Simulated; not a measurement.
Set up this calculation, as the native input.

```yaml
Task: relaxation of cell and atoms
Functional: PBE
Dispersion: D4
Potentials_or_basis: built-in PAW
Cutoff: "420 eV (not typed: the program's choice for these potentials)"
k_mesh: 9 × 9 × 4
Occupations: fermi-dirac, width 0.05 eV
Spin: no spin polarisation
```

TaSe2:

```xyz
3
Lattice="3.5098 0.0000 0.0000 -1.7549 3.0396 0.0000 0.0000 0.0000 6.5996" Properties=species:S:1:pos:R:3 pbc="T T T"
Ta    0.0000    0.0000    0.0000
Se    0.0000    2.0264    1.6275
Se    1.7549    1.0132    4.9721
```

The cell is a database's computed one.

One way to write it, as run:

input.yaml

```yaml
crystal:
  lattice:
    - [3.5098476785, 0.0, 0.0]
    - [-1.7549238393, 3.039617253, 0.0]
    - [0.0, 0.0, 6.59959885]
  atoms:
    - { symbol: Ta, position: [0.0, 0.0, 0.0] }
    - { symbol: Se, position: [0.3333333333, 0.6666666667, 0.24660727] }
    - { symbol: Se, position: [0.6666666667, 0.3333333333, 0.75339273] }
hamiltonian:
  xc: pbe
  pseudopotentials: { kind: paw }
  dispersion: d4
kpoints:
  mp_grid: { grid: [9, 9, 4] }
scf:
  occupations: { method: fermi_dirac, width: 0.05 }
output:
  forces: true
  stress: true
relax:
  f_tol: 0.01
  max_steps: 40
  cell: { stress_tol: 0.05 }
```

Potentials or basis: built-in PAW.

Command:

```console
$ dft run input.yaml --threads 2 --pin off --max-ram 5120MiB --backend cpu --events-out ev --progress --plain --runs-dir out
```

It gave:

The relaxed volume is 21.43 Å³/atom. The relaxed cell is a = 3.447 Å, b = 3.447 Å, c = 6.248 Å, α = 90.00°, β = 90.00°, γ = 120.00°. The space group after relaxing (to 0.05 Å) is P-3m1 (No. 164). The energy gained by relaxing is 19.4 meV/atom and the ionic steps are 6. The pressure after relaxing is 0.0 GPa.

Caveat: the plane-wave basis is chosen anew once the cell has moved, so the energies of steps on either side of that aren't comparable.

Wall time 9 s on 2 threads of INTEL(R) XEON(R) PLATINUM 8581C CPU @ 2.10GHz (Emerald Rapids), with other jobs on the host, peak memory 0.47 GiB.
